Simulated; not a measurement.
# LiH (Fm-3m): a single-point run

Aim: a sound single-point run of LiH (Fm-3m). The structure is shown as the input types it.

Program: an electronic-structure code. Level of theory: DFT PBE, scalar-relativistic, plane waves, PAW. These are calculated values, not measurements.

**1. The system as given**

Symmetry: Fm-3m, No. 225, cubic system. The conventional cell has a = 4.008 Å, b = 4.008 Å, c = 4.008 Å, α = 90.00°, β = 90.00°, γ = 90.00°. Around Li (site symmetry m-3m) lie 6 H at 2.00 Å. H (site symmetry m-3m) is surrounded by 6 Li at 2.00 Å.

Coordinates:

```
Li H
1.0
     0.00000    2.00424    2.00424
     2.00424    0.00000    2.00424
     2.00424    2.00424    0.00000
Li H
1 1
Direct
  0.00000 0.00000 0.00000
  0.50000 0.50000 0.50000
```

**2. Input and run**

File input.yaml:

```yaml
crystal:
  lattice:
    - [0.0, 2.0042430359, 2.0042430359]
    - [2.0042430359, 0.0, 2.0042430359]
    - [2.0042430359, 2.0042430359, 0.0]
  atoms:
    - { symbol: Li, position: [0.0, 0.0, 0.0] }
    - { symbol: H, position: [0.5, 0.5, 0.5] }
basis:
  ecutwfc: 420
  ecutrho_ratio: 4
kpoints:
  mp_grid: { grid: [1, 1, 1] }
hamiltonian:
  xc: pbe
scf:
  occupations: { method: gaussian, width: 0.05 }
  max_iter: 80
output:
  forces: true
  stress: true
```

Started as:

```sh
dft run input.yaml --threads 4 --pin off --max-ram 7168MiB --backend cpu --events-out ev --progress --plain --runs-dir out
```

**Question.** How will this run end, and is anything wrong with its input?

The program finished normally. It gives a pressure of -35 GPa, which is large.

Look at the input: kpoints.mp_grid.grid is [1, 1, 1]. Band dispersion is ignored when only one k-point is used.

Run again and compare: set kpoints.mp_grid.grid to [14, 14, 14].

Cost: of two timed runs behind this (inputs of 2 atoms), the shorter took 0.13 s of wall time and the longer 0.24 s, on 4 threads of Intel Xeon 6975P-C (Granite Rapids). For example: PBE single point, 0.24 s. The hosts were shared, and the program was a development build.
